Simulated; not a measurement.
AuCN: what changed settings do

The reference input for the program (plane-wave DFT with PAW):

```yaml
crystal:
  lattice:
    - [3.661579871, 0.0, 0.0]
    - [-1.8307899355, 3.1710211862, 0.0]
    - [0.0, 0.0, 5.113458]
  atoms:
    - { symbol: C, position: [0.0, 0.0, 0.39928] }
    - { symbol: Au, position: [0.0, 0.0, 0.019144] }
    - { symbol: "N", position: [0.0, 0.0, 0.627577] }
basis:
  ecutwfc: 420
kpoints:
  mp_grid: { grid: [6, 6, 4] }
hamiltonian:
  xc: pbe
scf:
  occupations: { method: gaussian, width: 0.1 }
output:
  forces: true
  stress: true
  eigenvalues: true
```

Command:

```bash
dft run input.yaml --threads 1 --pin off --max-ram 1331MiB --backend cpu --events-out ev --progress --plain --runs-dir out
```

The run converges in 7 SCF iterations on 21 irreducible k-points: pressure -0.92 GPa, largest force 0.195 eV/Å, gap on the sampled k-points 1.85 eV.

These settings were drawn at random to show what each does; none of the numbers is a converged property of the crystal. Each trial's input is given as a difference from the reference's; energies are extrapolated to zero smearing where there is one, and pressure is positive in compression. Charged cells sit in a uniform background, and their pressures hang on that convention.

Question: Trial 1 (volume scaled):

```diff
 crystal:
   lattice:
-    - [3.661579871, 0.0, 0.0]
-    - [-1.8307899355, 3.1710211862, 0.0]
-    - [0.0, 0.0, 5.113458]
+    - [3.4272027377, 0.0, 0.0]
+    - [-1.7136013689, 2.9680446348, 0.0]
+    - [0.0, 0.0, 4.7861463834]
 scf:
-  occupations: { method: gaussian, width: 0.1 }
+  occupations: { method: gaussian, width: "0.02 Ry" }
+  lower_state_search: "off"
```

What does the program give?

Answer: The run converges in 7 SCF iterations on 21 irreducible k-points: energy 248 meV per atom above the reference, pressure 27.85 GPa, largest force 7.389 eV/Å, gap on the sampled k-points 1.06 eV.

Question: Trial 2:

```diff
 crystal:
   atoms:
-    - { symbol: C, position: [0.0, 0.0, 0.39928] }
+    - { symbol: C, position: [0.0, 0.0, 0.39928], spin: 0.5 }
-basis:
-  ecutwfc: 420
+basis: {}
 kpoints:
-  mp_grid: { grid: [6, 6, 4] }
+  mp_grid: { kspacing: 1.3 }
+  band_path: { path: [[0, 0, 0], [0.5, 0, 0], [0.5, 0.5, 0.5]], npoints: 8 }
 scf:
+  lower_state_search: "off"
 output:
+  populations: true
+magnetization:
+  spin_polarized: true
```

How does this run end?

Answer: The run converges in 15 SCF iterations on 2 irreducible k-points: energy 574 meV per atom below the reference, pressure -3.20 GPa, largest force 4.894 eV/Å, gap on the sampled k-points 4.21 eV, cell moment 0.00 μB. It warns that the starting moments were lost.

Question: Trial 3:

```diff
+total_charge: 0.1
 basis:
+  precision: f64
 hamiltonian:
+  dispersion: none
 scf:
+  max_iter: 80
+  convergence: { dr2_threshold: "1e-8 eV" }
```

What does the program give?

Answer: The run converges in 7 SCF iterations on 21 irreducible k-points: pressure -1.30 GPa (with the neutralising background of the charged cell), largest force 0.242 eV/Å, no gap. It warns that the SCF threshold is loose for the stress.

Question: Trial 4:

```diff
 crystal:
   lattice:
-    - [3.661579871, 0.0, 0.0]
-    - [-1.8307899355, 3.1710211862, 0.0]
-    - [0.0, 0.0, 5.113458]
+    - [3.6095828537, 0.0, 0.0]
+    - [-1.8047914268, 3.1259904483, 0.0]
+    - [0.0, 0.0, 5.040843289]
-basis:
-  ecutwfc: 420
+basis: {}
 kpoints:
+  band_path: { path: ["Γ", KK, X], npoints: 5 }
 hamiltonian:
-  xc: pbe
+  xc: lda
 scf:
+  max_iter: 98
```

What happens?

Answer: The program refuses the input:

```text
Error: YAML parse error: error: line 13 column 22: kpoints.band_path.path[1]: unknown high-symmetry label `KK` — for an off-label point use a fractional reciprocal coordinate `[kx, ky, kz]`, each a number such as 0.5 or 1/3
```

Next try, with these keys changed back:

```diff
 kpoints:
-  band_path: { path: ["Γ", KK, X], npoints: 5 }
```

The run converges in 8 SCF iterations on 21 irreducible k-points: pressure -2.33 GPa, largest force 1.251 eV/Å, gap on the sampled k-points 1.58 eV.

Question: Trial 5:

```diff
 hamiltonian:
+  hubbard: { sites: [{ species: Au, l: d, u_eff: 2.3 }] }
 scf:
+  self_checks: high
```

What does the program give?

Answer: The run converges in 9 SCF iterations on 21 irreducible k-points: pressure 0.19 GPa, largest force 0.767 eV/Å, gap on the sampled k-points 2.09 eV. Under a U the state reached may not be the lowest.

Question: Trial 6:

```diff
+total_charge: -1
 basis:
+  xc_grid: 3
```

What happens?

Answer: The run converges in 9 SCF iterations on 21 irreducible k-points: pressure 0.13 GPa (with the neutralising background of the charged cell), largest force 2.766 eV/Å, no gap.

Wall-clock times with 3 atoms in the input, where recorded: PBE single point (5 runs), 1.9 to 6.3 s each; LDA single point, 4.2 s; PBE+U single point, 7.8 s. They ran on one thread (processor not recorded). The times give a sense of scale, and aren't a controlled comparison. The program was a development build.
